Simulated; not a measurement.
# Energy against total moment in VCu3S4

VCu3S4 is taken as a measured crystal structure (space group P-43m), 8 atoms in the cell. Source: COD entry 1011219; it may be a high-temperature, high-pressure or metastable form.

```
V Cu S
1.0
     5.37000    0.00000    0.00000
     0.00000    5.37000    0.00000
     0.00000    0.00000    5.37000
V Cu S
1 3 4
Direct
  0.00000 0.00000 0.00000
  0.50000 0.00000 0.00000
  0.00000 0.50000 0.00000
  0.00000 0.00000 0.50000
  0.23500 0.23500 0.23500
  0.23500 0.76500 0.76500
  0.76500 0.76500 0.23500
  0.76500 0.23500 0.76500
```

Atoms are numbered from 1 in the order listed.

The calculation used a development build ahead of 0.2.0, DFT, PBE+U, PAW, plane waves, scalar-relativistic.

```
Hubbard term (Dudarev form) : U − J = 4 eV on Cu d; U − J = 3.25 eV on V d, on Löwdin-orthonormalised all-electron atomic orbitals
Plane-wave cutoff           : 420 eV
k-point mesh                : 4×4×4 (Γ-centred)
Occupations                 : Fermi–Dirac smearing, 0.1 eV
Valence electrons           : 94
```

Moments by site are taken inside atomic spheres; the rest lies between them.

A static U favours moments and orbital order; the result depends on U and need not be the measured state.

For a metal this mesh leaves errors of several meV/atom.

Each run fixes N↑ − N↓ and starts with that moment spread in parallel over the V, Cu atoms; no search for lower states follows. F is the free energy per cell, and F(lowest) that of the lowest run, the runs with a free moment included. Each row is one local solution, which need not be the lowest state at that M. The run at M = 0 starts without moments and gives the spin-unpolarised solution; a state with cancelling moments wasn't tried, and may lie lower. The program warns that the SCF threshold is loose for stress, so pressures can be off by 0.1 GPa or more.

The run at M = 4.00 μB took 14 s on 2 threads of Arm Neoverse V2 (shared host), peak memory 0.52 GiB.

| fixed M (μB/cell) | F − F(lowest) (meV/cell) | moments of V1 Cu2 Cu3 Cu4 S5 S6 S7 S8 (μB) | pressure (GPa) |
| --- | --- | --- | --- |
| 0.00 | 0 | 0.00 0.00 0.00 0.00 0.00 0.00 0.00 0.00 | 4.8 |
| 2.00 | 1294 | 1.12 0.10 0.10 0.10 0.04 0.04 0.04 0.04 | 8.1 |
| 4.00 | 2688 | 1.60 0.25 0.25 0.25 0.18 0.18 0.18 0.18 | 11.7 |
| 6.00 | 5849 | 2.11 0.34 0.34 0.34 0.29 0.29 0.29 0.29 | 13.5 |
| 8.00 | 9508 | 2.49 0.41 0.41 0.41 0.44 0.44 0.44 0.44 | 15.2 |

The lowest fixed-moment run is the one at M = 0.00 μB (0 meV). With the constraint released: “parallel moments, free total moment [V1 2.00, Cu2 1.00, Cu3 1.00, Cu4 1.00 μB]” ends at 0.00 μB, 0 meV; “parallel moments scaled by 0.1, free total moment [V1 0.20, Cu2 0.10, Cu3 0.10, Cu4 0.10 μB]” ends at 0.00 μB, 0 meV.
